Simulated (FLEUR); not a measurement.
# HfS2 (P-3m1) in FLEUR: notebook, part 2 of 2

FLEUR MaX-R8.1 (patched build s14).

## Step 3: Equation of state, PBE, 21.77 Å³/atom (volume scaled by 0.94)

Changes to inp.xml since step 2:

```diff
@@ -24,3 +24,3 @@
       <xi:include xmlns:xi="http://www.w3.org/2001/XInclude" href="sym.xml"> </xi:include>
-      <bulkLattice scale="1.0">
+      <bulkLattice scale="0.9795861087">
          <bravaisMatrix>
@@ -34,3 +34,3 @@
       <species name="Hafnium (Hf)" element="Hf" atomicNumber="72">
-         <mtSphere radius="2.59" gridPoints="857" logIncrement="0.016"/>
+         <mtSphere radius="2.52" gridPoints="857" logIncrement="0.016"/>
          <atomicCutoffs lmax="13" lnonsphr="8"/>
@@ -49,3 +49,3 @@
       <species name="Sulfur (S)" element="S" atomicNumber="16">
-         <mtSphere radius="1.85" gridPoints="613" logIncrement="0.019"/>
+         <mtSphere radius="1.8" gridPoints="613" logIncrement="0.019"/>
          <atomicCutoffs lmax="9" lnonsphr="7"/>
```

Potentials or basis: all-electron, FLAPW.

On the command line:

```console
$ inpgen -f crystal.txt -profile precise
$ # inp.xml edited to the form shown
$ fleur
```

Run time: 3 min. Hardware: 1 thread of Intel Xeon 6975P-C (Granite Rapids), shared host; peak memory 0.16 GiB.

Results (log left out):

| Item | Value |
| --- | --- |
| Free energy | -432563.0489 eV |
| Band gap on the k mesh | 1.12 eV, indirect (least direct gap 1.88 eV) |
| Valence electrons inside the program's atomic spheres | Hf 23.78; S 3.27 (radii Hf 2.52, S 1.8 bohr) |

Caveat: the plane-wave cutoff is short for the semicore states, which can make moduli rough; spin-orbit coupling is left out, which moves the levels of the heavy elements; an odd mesh through Γ misses points on the zone boundary, where band edges often lie; this functional lacks dispersion, which binds the layers, so the pressure and a relaxed spacing across them are unreliable.

## Step 4: Equation of state, PBE, 22.23 Å³/atom (volume scaled by 0.96)

Changes to inp.xml since step 3:

```diff
@@ -24,3 +24,3 @@
       <xi:include xmlns:xi="http://www.w3.org/2001/XInclude" href="sym.xml"> </xi:include>
-      <bulkLattice scale="0.9795861087">
+      <bulkLattice scale="0.9864848297">
          <bravaisMatrix>
```

On the command line:

```console
$ inpgen -f crystal.txt -profile precise
$ # inp.xml edited to the form shown
$ fleur
```

Run time: 3.1 min. Hardware: 1 thread of Intel Xeon 6975P-C (Granite Rapids), shared host; peak memory 0.16 GiB.

The run converged. Its results:

| Item | Value |
| --- | --- |
| Free energy | -432563.1139 eV |
| Band gap on the k mesh | 1.15 eV, indirect (least direct gap 1.90 eV) |
| Valence electrons inside the program's atomic spheres | Hf 23.73; S 3.26 (radii Hf 2.52, S 1.8 bohr) |

Caveat: the plane-wave cutoff is short for the semicore states, which can make moduli rough; spin-orbit coupling is left out, which moves the levels of the heavy elements; an odd mesh through Γ misses points on the zone boundary, where band edges often lie; this functional lacks dispersion, which binds the layers, so the pressure and a relaxed spacing across them are unreliable.

## Step 5: Equation of state, PBE, 23.16 Å³/atom

Changes to inp.xml since step 4:

```diff
@@ -24,3 +24,3 @@
       <xi:include xmlns:xi="http://www.w3.org/2001/XInclude" href="sym.xml"> </xi:include>
-      <bulkLattice scale="0.9864848297">
+      <bulkLattice scale="1.0000000000">
          <bravaisMatrix>
```

On the command line:

```console
$ inpgen -f crystal.txt -profile precise
$ # inp.xml edited to the form shown
$ fleur
```

It took 3.6 min on 1 thread of Intel Xeon 6975P-C (Granite Rapids), shared host; peak memory 0.17 GiB.

The run converged. Its results:

```
Free energy                                           : -432563.1836 eV
Band gap on the k mesh                                : 1.20 eV, indirect (least direct gap 1.92 eV)
Valence electrons inside the program's atomic spheres : Hf 23.65; S 3.24 (radii Hf 2.52, S 1.8 bohr)
```

Caveat: the plane-wave cutoff is short for the semicore states, which can make moduli rough; spin-orbit coupling is left out, which moves the levels of the heavy elements; an odd mesh through Γ misses points on the zone boundary, where band edges often lie; this functional lacks dispersion, which binds the layers, so the pressure and a relaxed spacing across them are unreliable.

## Step 6: Equation of state, PBE, 24.08 Å³/atom (volume scaled by 1.04)

Changes to inp.xml since step 5:

```diff
@@ -24,3 +24,3 @@
       <xi:include xmlns:xi="http://www.w3.org/2001/XInclude" href="sym.xml"> </xi:include>
-      <bulkLattice scale="1.0000000000">
+      <bulkLattice scale="1.0131594038">
          <bravaisMatrix>
```

Potentials or basis: all-electron, FLAPW.

On the command line:

```console
$ inpgen -f crystal.txt -profile precise
$ # inp.xml edited to the form shown
$ fleur
```

Run time: 3.6 min. Hardware: 1 thread of Intel Xeon 6975P-C (Granite Rapids), shared host; peak memory 0.17 GiB.

It converged, with:

```yaml
Free_energy: -432563.1850 eV
Band_gap_on_the_k_mesh: 1.24 eV, indirect (least direct gap 1.93 eV)
Valence_electrons_inside_the_program's_atomic_spheres: Hf 23.58; S 3.22 (radii Hf 2.52, S 1.8 bohr)
```

Caveat: the plane-wave cutoff is short for the semicore states, which can make moduli rough; spin-orbit coupling is left out, which moves the levels of the heavy elements; an odd mesh through Γ misses points on the zone boundary, where band edges often lie; this functional lacks dispersion, which binds the layers, so the pressure and a relaxed spacing across them are unreliable.

## Step 7: Equation of state, PBE, 24.55 Å³/atom (volume scaled by 1.06)

Changes to inp.xml since step 6:

```diff
@@ -24,3 +24,3 @@
       <xi:include xmlns:xi="http://www.w3.org/2001/XInclude" href="sym.xml"> </xi:include>
-      <bulkLattice scale="1.0131594038">
+      <bulkLattice scale="1.0196128224">
          <bravaisMatrix>
```

On the command line:

```console
$ inpgen -f crystal.txt -profile precise
$ # inp.xml edited to the form shown
$ fleur
```

Wall time 3.7 min (1 thread of Intel Xeon 6975P-C (Granite Rapids), shared host); peak memory 0.17 GiB.

It converged, with:

- Free energy: -432563.1640 eV
- Band gap on the k mesh: 1.26 eV, indirect (least direct gap 1.94 eV)
- Valence electrons inside the program's atomic spheres: Hf 23.55; S 3.22 (radii Hf 2.52, S 1.8 bohr)

Caveat: the plane-wave cutoff is short for the semicore states, which can make moduli rough; spin-orbit coupling is left out, which moves the levels of the heavy elements; an odd mesh through Γ misses points on the zone boundary, where band edges often lie; this functional lacks dispersion, which binds the layers, so the pressure and a relaxed spacing across them are unreliable.

## Step 8: Equation of state, PBE

No new run: the results of the series are fitted here.

Results:

```
Equilibrium volume                        : 23.63 Å³/atom
Bulk modulus at fixed shape and positions : 91 GPa
```

Energy against volume, from the lowest point:
```
volume (Å³/atom)  energy (meV/atom)
          21.768              45.36
          22.231              23.69
          23.157               0.46
          24.084               0.00
          24.547               7.01
```

Caveat: the plane-wave cutoff is short for the semicore states, which can make moduli rough; the cell was scaled at fixed shape and fractional positions, which overstates the stiffness of a crystal with free parameters, most of all of layers and chains; this functional lacks dispersion, which binds the layers, so the pressure and a relaxed spacing across them are unreliable.

## Step 9: Against experiment

Step 2. Measured gap of HfS2: 1.96 eV (indirect; quoted in “Stress-Tuned Optical Transitions in Layered 1T-MX2 (M= Hf, Zr, Sn; X= S, Se) Crystals”, 2022, arxiv:2210.12074). This calculation gives 1.18 eV (-0.78 eV). Spin-orbit coupling on Hf is left out. The value is that of PBE, without temperature or zero-point motion. Semilocal functionals fall short of measured gaps as a rule. The cell is a database's relaxed one, not the measured one, which moves gaps too.
